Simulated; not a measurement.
# CoSi2 (Fm-3m): further runs

The runs below take CoSi2 through single point, with PBE.

Everything below comes from runs of the program. Logs are shortened: lines on timing, memory, paths and dates and some standing lists are left out, and cuts for length are marked.

**1. The structure**

It takes space group Fm-3m (No. 225, cubic). The conventional cell has a = 5.356 Å, b = 5.356 Å, c = 5.356 Å, α = 90.00°, β = 90.00°, γ = 90.00°. Co (site symmetry m-3m) is surrounded by 8 Si at 2.32 Å. Si (site symmetry -43m) has 4 Co at 2.32 Å as nearest neighbours.

**2. Single point, PBE, collinear spin, ferromagnetic start**

Contents of input.yaml:

```yaml
crystal:
  lattice:
    - [0.0, 2.678, 2.678]
    - [2.678, 0.0, 2.678]
    - [2.678, 2.678, 0.0]
  atoms:
    - { symbol: Co, position: [0.0, 0.0, 0.0], spin: 3.0 }
    - { symbol: Si, position: [0.75, 0.75, 0.75] }
    - { symbol: Si, position: [0.25, 0.25, 0.25] }
hamiltonian:
  xc: pbe
  pseudopotentials: { kind: paw }
magnetization:
  spin_polarized: true
  initial_magnetization: 3.0
  spin_locking: { lock_magnetization: hard }
kpoints:
  mp_grid: { grid: [7, 7, 7] }
scf:
  occupations: { method: fermi_dirac, width: 0.05 }
  lower_state_search: "off"
output:
  forces: true
  stress: true
  eigenvalues: true
```

Potentials or basis: built-in PAW.

Launch:

```
> dft run input.yaml --threads 2 --pin off --max-ram 5632MiB --backend cpu --events-out ev --progress --plain --runs-dir out
```

Standard output:

```text
Warning: output.stress: scf.convergence.dr2_threshold = 1e-7 eV (the SCF's general default) is looser than the 3e-10 eV advised for a printed stress (1e-10 eV for each atom of the cell: 3). What an SCF threshold leaves in a stress goes as its square root, and in the free energy as the threshold itself, and one threshold admits the most on a small cell: of the crystals measured, under no hybrid functional and no lock of the moments, on runs that ended without the residual-converged pass, on stresses that held no estimate of that error, the worst erred by over 100 MPa in a component at 1e-7 eV an atom and by under 5 at 1e-10. Set scf.convergence.dr2_threshold to 3e-10 eV or tighter. The threshold is an SCF's pass mark: one that does not reach it within its budget of iterations ends unconverged, or closes short of it on a stop that the run arms, and scf.convergence.dr2_threshold's page says what that costs each kind of run
Warning: RAYON_NUM_THREADS=2 ignored (pool sized by the plan → 2); use --threads N
Engine: dft, x86_64-unknown-linux-gnu
Pseudopotentials: kind: paw
Pseudopotential: Co, paw, valence charge 17, recommended cutoff 420 eV (normal), Co.paw
Pseudopotential: Si, paw, valence charge 4, recommended cutoff 420 eV (normal), Si.paw
Functional definition: PBE
  parameter kappa = 0.804
  parameter beta = 0.06672455060314922
  exchange = pbe_x(kappa = kappa, mu = beta*pi^2/3)
  correlation = pbe_c(beta = beta)
Crystal: 3 atoms, lattice volume = 38.412 Å³
Basis set: ecut = 420 eV, 749 PW (Γ), exchange–correlation on 54×54×54 points (8 copies of the dense FFT grid, shifted against one another)
Bands: 18, of which v1, the nominal top of the filled ones, is band 13 counted from 1 (12 counted from 0)
Symmetry: 48 space group operations
Space group: Fm-3m (ITA 225), of the structure as read, at distance tolerance 3.4e-5 Å
Magnetic group: BNS 225.116 (UNI 1618), of the structure as read, at distance tolerance 3.4e-5 Å
k-points: 20 of 343
Non-local potential: Co, projectors of the file, l = 0: 3, l = 1: 2, l = 2: 3, l = 3: 1
Non-local potential: Si, projectors of the file, l = 0: 2, l = 1: 2, l = 2: 2
PAW form: soft (Blöchl's): semilocal exchange-correlation on the pseudo side does not see the compensation charge
PAW one-centre angular grid: Co, 590 points (default); XC on 64 Gauss nodes
PAW one-centre angular grid: Si, 110 points (default); XC on 64 Gauss nodes
Initial density: superposition of atomic densities (chi_scale 0.1, normalization cell)
Starting moments: Σ|m| = 3 μB on 1 of 3 sites
Initial wavefunctions: pseudopotential atomic-orbital guess
Functional: x = pbe(κ = 0.804, μ = 0.2195149727645171), c = pbe(β = 0.06672455060314922)
SCF iter   1: F=—  HF=-6396.018721 eV  |F-HF|=—  |Δ(HF+E_count)|=         —  Δρ=9.26e-2 (↑4.90e-2 ↓9.26e-2)  dr2=1.68e0  dr2_m=1.64e0  M=3.000 μB ∫|m|=3.000 μB  β_m=0.30  ethr=3.10e-3  ⟨swp⟩=5.8  Hψ=3553  notcnv=0
preconditioner: auto → Kerker (q_TF=auto, 2.540 Å⁻¹)  [metal: Δε(μ)=0.036 eV  Ē_g=10.162 eV  σ=0.050 eV  W_gap=0.18  n_scr=14 (ndim 8)  ℏωp=24.7 eV  f_vac=0.000  D(μ)=1.52/eV (n_scr^D=14)]
spin=Collinear: Kerker preconditioning applied to the charge; magnetization (m = ρ↑ − ρ↓) channel mixes plain (no charge-response kernel on spin).
SCF iter   2: F=—  HF=-6396.018003 eV  |F-HF|=—  |Δ(HF+E_count)|=   7.18e-4  Δρ=5.67e-2 (↑5.67e-2 ↓4.03e-2)  dr2=4.62e-1  dr2_m=7.27e-1  M=3.000 μB ∫|m|=3.000 μB  β_m=0.48  ethr=3.10e-3  ⟨swp⟩=2.1  Hψ=1341  notcnv=0  defer=29
SCF iter   3: F=—  HF=-6396.209251 eV  |F-HF|=—  |Δ(HF+E_count)|=   1.91e-1  Δρ=6.90e-2 (↑8.85e-3 ↓6.90e-2)  dr2=1.66e0  dr2_m=4.25e-1  M=3.000 μB ∫|m|=3.000 μB  β_m=0.47  ethr=1.85e-3  ⟨swp⟩=2.3  Hψ=1301  notcnv=0  defer=29
SCF iter   4: F=—  HF=-6396.045397 eV  |F-HF|=—  |Δ(HF+E_count)|=   1.64e-1  Δρ=5.54e-3 (↑5.54e-3 ↓3.67e-3)  dr2=1.80e-2  dr2_m=2.48e-3  M=3.000 μB ∫|m|=3.000 μB  β_m=0.73  ethr=1.85e-3  ⟨swp⟩=2.5  Hψ=1429  notcnv=0  defer=31
SCF iter   5: F=—  HF=-6396.046572 eV  |F-HF|=—  |Δ(HF+E_count)|=   1.17e-3  Δρ=3.27e-3 (↑1.03e-3 ↓3.27e-3)  dr2=3.52e-3  dr2_m=1.14e-3  M=3.000 μB ∫|m|=3.000 μB  β_m=0.87  ethr=7.21e-5  ⟨swp⟩=2.0  Hψ=1116  notcnv=0  defer=31
SCF iter   6: F=—  HF=-6396.047227 eV  |F-HF|=—  |Δ(HF+E_count)|=   6.56e-4  Δρ=1.67e-3 (↑6.98e-4 ↓1.67e-3)  dr2=1.56e-3  dr2_m=1.00e-4  M=3.000 μB ∫|m|=3.000 μB  β_m=0.93  ethr=1.41e-5  ⟨swp⟩=1.0  Hψ=689  notcnv=0  defer=31
SCF iter   7: F=—  HF=-6396.047327 eV  |F-HF|=—  |Δ(HF+E_count)|=   9.92e-5  Δρ=1.25e-3 (↑9.37e-4 ↓1.25e-3)  dr2=1.31e-3  dr2_m=1.03e-5  M=3.000 μB ∫|m|=3.000 μB  β_m=0.97  ethr=6.22e-6  ⟨swp⟩=2.5  Hψ=1119  notcnv=0  defer=31
SCF iter   8: F=—  HF=-6396.047216 eV  |F-HF|=—  |Δ(HF+E_count)|=   1.10e-4  Δρ=3.33e-4 (↑2.75e-4 ↓3.33e-4)  dr2=8.37e-5  dr2_m=4.37e-7  M=3.000 μB ∫|m|=3.000 μB  β_m=0.54  ethr=5.25e-6  ⟨swp⟩=1.1  Hψ=692  notcnv=0  defer=31
SCF iter   9: F=—  HF=-6396.047196 eV  |F-HF|=—  |Δ(HF+E_count)|=   2.02e-5  Δρ=6.55e-5 (↑4.12e-5 ↓6.55e-5)  dr2=2.26e-6  dr2_m=9.20e-8  M=3.000 μB ∫|m|=3.000 μB  β_m=0.77  ethr=3.35e-7  ⟨swp⟩=2.3  Hψ=890  notcnv=0  defer=31
SCF iter  10: F=—  HF=-6396.047196 eV  |F-HF|=—  |Δ(HF+E_count)|=   2.94e-7  Δρ=9.88e-6 (↑9.88e-6 ↓8.55e-6)  dr2=1.56e-7  dr2_m=1.20e-9  M=3.000 μB ∫|m|=3.000 μB  β_m=0.89  ethr=9.05e-9  ⟨swp⟩=2.3  Hψ=1112  notcnv=0  defer=31
SCF iter  11: F=-6396.047196 eV  HF=-6396.047196 eV  |F-HF|=1.18e-9  |Δ(HF+E_count)|=   2.25e-8  Δρ=1.80e-6 (↑1.80e-6 ↓1.58e-6)  dr2=4.62e-9  dr2_m=1.82e-10  M=3.000 μB ∫|m|=3.000 μB  ethr=4.00e-10  ⟨swp⟩=6.4  Hψ=2733  notcnv=0
SCF 1 converged in 11 iterations: F = -6396.047196 eV  dr2 = 4.62e-9
SCF converged after 11 iterations
Stability checked in part: among states of this total moment the steps that led to this state did not find it unstable. No probe was made; neither looks for a lower state of another moment (fixed_total_moment; see scf.lower_state_search)
Magnetization: 3.0000 μB (14.0000 up, 11.0000 down)
Absolute magnetization: 3.0000 μB (∫|ρ↑−ρ↓|, with the PAW one-centre terms)
Spin contamination: 0.0073 ħ² per cell (⟨S²⟩ above its minimum at these occupations)
Per-site moments (μB) at R_I (Å): [(1.654850278371675, 0.9566766129255746), (0.28524178137184797, 0.9566766129255746), (0.2852417813718482, 0.9566766129255748)]
Free energy (F): -6396.047196 eV
Harris-Foulkes:  -6396.047196 eV  (|F-HF|=1.18e-9)
Internal energy: -6396.033225 eV  (E = F + TS)
E sigma→0 (E₀):  -6396.040210 eV
Entropy (-TS):   -0.013971 eV (-4.657 meV/atom)
Fermi energy:    13.565364 (↑ 15.365659, ↓ 11.765070) eV
--- Per-component energies (eV) ---
  E_band       = -292.172653
  E_kinetic    = 546.811265
  E_local      = -4086.198013  (includes V_loc(G=0)·N_el)
  E_nonlocal   = 507.520307
  E_hartree    = 1770.717748
  E_xc         = -274.441177
  E_vxc        = -305.474410  (∫ρ·V_xc dr)
  E_paw        = -2541.957081  (= ΣΔE_a)
  E_vpaw       = -496.270275  (= ΣTr[D̂ρ^β])
  E_aug_tail   = 0.000163  (compensation charges beyond the density's cutoff)
  E_ewald      = -2318.486437
  E_smearing   = -0.013971  (= −TS)
  E_closure    = 0.000000  (closes the sum)
  Σ components = -6396.047196   (vs F -6396.047196, Δ=0.00e0)
--- Forces (eV/Å), atoms counted from 1 ---
  atom   1  Co    -0.00000000     0.00000000     0.00000000
  atom   2  Si     0.00000000     0.00000000     0.00000000
  atom   3  Si     0.00000000     0.00000000    -0.00000000
  max |Σ_I F_I| component: 1.16e-17 eV/Å
--- Stress (GPa, compression-positive) ---
       25.387861       0.000000      -0.000000
       -0.000000      25.387861      -0.000000
        0.000000       0.000000      25.387861
  P = ⅓ Tr σ = 25.3879 GPa (253.879 kbar)
--- Band table (eV; the first three rows and the last of 40) ---
  k-point 0 ↑: bands = ["-83.5147", "-46.8087", "-46.8087", "-46.8087", "-0.5652", "7.9161", "7.9161", "7.9161", "9.5997", "9.5997", "13.4522", "15.4986", "15.4986", "15.4986", "15.8550", "15.8550", "15.8550", "18.3234"]
  k-point 1 ↑: bands = ["-83.5147", "-46.8091", "-46.8087", "-46.8087", "-0.2553", "7.3691", "8.0162", "8.0162", "9.5504", "9.5504", "12.5242", "14.3216", "14.3740", "14.3740", "16.7170", "16.7170", "17.7582", "17.8599"]
  k-point 2 ↑: bands = ["-83.5147", "-46.8100", "-46.8089", "-46.8089", "0.6550", "5.9343", "8.2204", "8.2204", "9.5500", "9.5500", "10.6037", "13.1674", "13.1674", "14.9856", "15.9929", "15.9929", "16.9630", "19.6536"]
  k-point 19 ↓: bands = ["-81.6257", "-44.9669", "-44.9667", "-44.9659", "4.9047", "4.9916", "6.9709", "8.0861", "10.5390", "10.7360", "11.2321", "11.7413", "12.4346", "16.0375", "17.6254", "19.0941", "20.5318", "21.9372"]
```

It took 1.3 s on 2 threads of Intel Xeon Platinum 8375C at 2.90GHz (Ice Lake), shared host; peak memory 0.35 GiB.

Results:

| Quantity | Value |
| --- | --- |
| Free energy | -6396.0472 eV |
| Pressure | 25.4 GPa |
| Net moment | 3.00 μB per cell |
| Absolute moment | 3.00 μB per cell |
| Site moments | Co +1.65; Si +0.29 μB |

Caveat: the total moment is fixed, so each spin has its own Fermi level; the thresholds are loose for stress.

**3. Single point, PBE, collinear spin, ferromagnetic start**

Changes to input.yaml since step 2:

```diff
@@ -6,3 +6,3 @@
   atoms:
-    - { symbol: Co, position: [0.0, 0.0, 0.0], spin: 3.0 }
+    - { symbol: Co, position: [0.0, 0.0, 0.0], spin: 4.0 }
     - { symbol: Si, position: [0.75, 0.75, 0.75] }
@@ -14,3 +14,3 @@
   spin_polarized: true
-  initial_magnetization: 3.0
+  initial_magnetization: 4.0
   spin_locking: { lock_magnetization: hard }
```

Potentials or basis: built-in PAW.

Launch:

```
> dft run input.yaml --threads 2 --pin off --max-ram 5632MiB --backend cpu --events-out ev --progress --plain --runs-dir out
```

Run time: 1.5 s. Hardware: 2 threads of Intel Xeon Platinum 8375C at 2.90GHz (Ice Lake), shared host; peak memory 0.36 GiB.

It converged, with:

* Free energy: -6393.9530 eV
* Pressure: 36.0 GPa
* Net moment: 4.00 μB per cell
* Absolute moment: 4.00 μB per cell
* Site moments: Co +2.15; Si +0.38 μB

Caveat: the pressure on the cell as given is tens of GPa; the total moment is fixed, so each spin has its own Fermi level; the thresholds are loose for stress.
